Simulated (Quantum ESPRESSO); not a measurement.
Crystal: K.

```xyz
2
Lattice="0.0000 -3.3919 -3.3919 -3.3919 0.0000 -3.3919 3.3919 3.3919 -6.7837" Properties=species:S:1:pos:R:3 pbc="T T T"
K    -0.2702    0.0026   -7.0424
K    -3.1216   -0.0026   -3.1332
```

This isn't the form of K at room conditions, which is bcc.

| Property | Result |
| --- | --- |
| Program | Quantum ESPRESSO 7.5 |
| Task | relaxation of the atoms |
| Functional | revPBE |
| Dispersion | D3(BJ) |
| Potentials or basis | SG15 PBE 1.2 |
| Cutoff | 952 eV |
| Density cutoff | 3810 eV |
| k mesh | 4 × 4 × 2 |
| Occupations | fermi-dirac, width 0.2 eV |
| Spin | no spin polarisation |

At the start: volume 78.05 Å³/atom.

Where does the relaxation end?

Over 23 steps the energy falls by 9.0 meV/atom; space group Fm-3m (No. 225, to 0.05 Å).

The path:
```tsv
step	energy change (eV)	largest force (eV/Å)
1	0.0000	0.0434
2	-0.0001	0.0431
3	-0.0002	0.0431
4	-0.0003	0.0428
5	-0.0005	0.0425
6	-0.0008	0.0420
7	-0.0012	0.0414
8	-0.0018	0.0410
9	-0.0027	0.0411
10	-0.0041	0.0414
11	-0.0061	0.0395
12	-0.0087	0.0325
13	-0.0121	0.0311
14	-0.0156	0.0256
15	-0.0171	0.0278
16	-0.0172	0.0257
17	-0.0172	0.0254
18	-0.0173	0.0249
19	-0.0174	0.0235
20	-0.0176	0.0205
21	-0.0178	0.0148
22	-0.0180	0.0046
23	-0.0180	0.0011
```

Final structure:
```
K
1.0
     0.00000   -3.39187   -3.39187
    -3.39187    0.00000   -3.39187
     3.39187    3.39187   -6.78375
K
2
Direct
  0.50086 0.49942 0.49999
  0.99914 0.00058 0.00001
```

Caveat: the k mesh is coarse (spacing up to 0.40 Å⁻¹), so the values aren't converged; the potentials were made for another functional, which shifts forces and pressure; pairwise dispersion overbinds metals, which lowers pressure and volume.

Cost: the revPBE+D3(BJ) relaxation behind this (2 atoms in its input) took 18 min of wall time on one thread of Intel Xeon Platinum 8488C (Sapphire Rapids). The command was `OMP_NUM_THREADS=1 pw.x -in pw.in > pw.out`. The host was shared, so the time is rough.
